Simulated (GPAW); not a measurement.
The system is TaW.

```xyz
2
Lattice="1.6141 -2.3070 0.0000 1.6141 2.3070 0.0000 0.0000 0.0000 4.5214" Properties=species:S:1:pos:R:3 pbc="T T T"
W     1.6141    0.0000    2.2607
Ta    0.0000    0.0000    0.0000
```

The cell comes from a database or a generator and needn't be the stable form of this composition.

| Property | Result |
| --- | --- |
| Program | GPAW 26.7.0 |
| Task | relaxation of cell and atoms |
| Functional | PBEsol |
| Potentials or basis | PAW data sets generated in the run's folder for this functional |
| Cutoff | 600 eV |
| Basis | pw |
| k mesh | 7 × 7 × 5 |
| Occupations | fermi-dirac, width 0.05 eV |
| Spin | no spin polarisation |

At the start: pressure -4.7 GPa; volume 16.84 Å³/atom.

How do energy, volume and symmetry change on relaxing?

Over 5 steps the energy falls by 5.1 meV/atom and the volume is 16.52 Å³/atom (-1.9 %); space group Cmmm (No. 65, to 0.05 Å).

The path:
```csv
step,energy change (eV),largest force (eV/Å),pressure (GPa),volume (Å³)
1,0.0000,0.0000,-4.72,33.67
2,-0.0076,0.0000,-2.04,33.32
3,-0.0095,0.0000,0.11,33.04
4,-0.0096,0.0000,0.15,33.04
5,-0.0101,0.0000,0.06,33.04
```

Final structure:
```xyz
2
Lattice="1.5980 -2.2852 0.0000 1.5980 2.2852 0.0000 0.0000 0.0000 4.5240" Properties=species:S:1:pos:R:3 pbc="T T T"
W     1.5980    0.0000    2.2620
Ta    0.0000    0.0000    0.0000
```

Caveat: the real-space grid changes only in steps as the cell moves.

Cost: the PBEsol cell relaxation behind this (2 atoms in its input) took 83 s of wall time on one thread of Arm Neoverse V2. The host was shared, so the time is rough.
